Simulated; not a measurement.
The cell is a 6-atom cell of YSF (P4/nmm) from a materials database; cell and atoms were relaxed with r2SCAN. Space group P4/nmm (No. 129), tetragonal; conventional cell a = 3.777 Å, c = 6.820 Å, 16.22 Å³ an atom. Y has 4 F at 2.44 Å and 5 S at 2.81–2.86 Å; S has 5 Y at 2.81–2.86 Å; F has 4 Y at 2.44 Å.

```cif
data_structure
_symmetry_space_group_name_H-M 'P4/nmm:1'
_symmetry_Int_Tables_number 129
_cell_length_a 3.7771
_cell_length_b 3.7771
_cell_length_c 6.8197
_cell_angle_alpha 90.000
_cell_angle_beta 90.000
_cell_angle_gamma 90.000
_cell_volume 97.29
loop_
_atom_site_label
_atom_site_type_symbol
_atom_site_symmetry_multiplicity
_atom_site_Wyckoff_symbol
_atom_site_fract_x
_atom_site_fract_y
_atom_site_fract_z
_atom_site_occupancy
Y1 Y 2 c 0.00000 0.50000 0.22697 1
S1 S 2 c 0.00000 0.50000 0.64567 1
F1 F 2 a 0.00000 0.00000 0.00000 1
```

The questions ask for values computed with a plane-wave code on this geometry. Non-magnetic throughout; all numbers are computed.

Given (8×8×4 mesh): With PBE the gap is 1.35 eV and direct, at Γ.

Problem. What does LDA give for the gap (8×8×4 mesh)?

Solution. LDA gives a direct gap of 1.18 eV at Γ. The gap differs by -0.17 eV from PBE's.

Problem. What does PBE+SOC give for the gap (8×8×4 mesh)?

Solution. With PBE+SOC the gap is 1.30 eV and direct, at Γ. The gap differs by -0.04 eV from PBE's.

Problem. Estimate the gap with DDH-PBE0 on 4×4×2.

Solution. The DDH-PBE0 gap is direct at Γ: 2.45 eV. The share of exact exchange is 0.171. The gap differs by +1.11 eV from PBE's.

Problem. Order these levels by the gap that they give, smallest first.
A. Hartree-Fock
B. r2SCAN
C. PBE0
D. PBE
E. DDH-PBE0
F. HSE06
G. LDA

Solution. G (1.18 eV), D (1.35 eV), B (1.77 eV), F (2.28 eV), E (2.45 eV), C (2.99 eV), A (8.75 eV).

Problem. Relaxed again with PBEsol, is the cell stable at the zone centre, and where do its optical modes lie?

Solution. All optical modes at Γ are real, from 112 to 358 cm⁻¹ without the longitudinal term; this says nothing of other wave vectors. With the long-range field the highest mode reaches 430 cm⁻¹. By the program's warning the force constants, and with them frequencies and ε⁰, aren't converged on this mesh.

Only the levels marked +SOC include spin-orbit coupling.

The meshes of the hybrids are coarse, so their gaps aren't converged to the digits shown.

Cost: 13 timed runs behind this needed 2.2 to 64 s of wall time each (median 20 s), on 4 threads of Arm Neoverse V2. Among them: LDA single point (6 atoms), 2.2 s; r2SCAN single point (6 atoms), 5.6 s; PBE relaxation (6 atoms), 7.3 s; r2SCAN relaxation (6 atoms), 15 s; HSE06 single point (6 atoms), 22 s; PBEsol phonon run, 64 s. Launch command: `dft run input.yaml --threads 4 --pin off --max-ram 5529MiB --backend cpu --events-out ev --progress --plain --runs-dir out`. Each time covers all that its run computed. The hosts were shared, and the program was a development build.
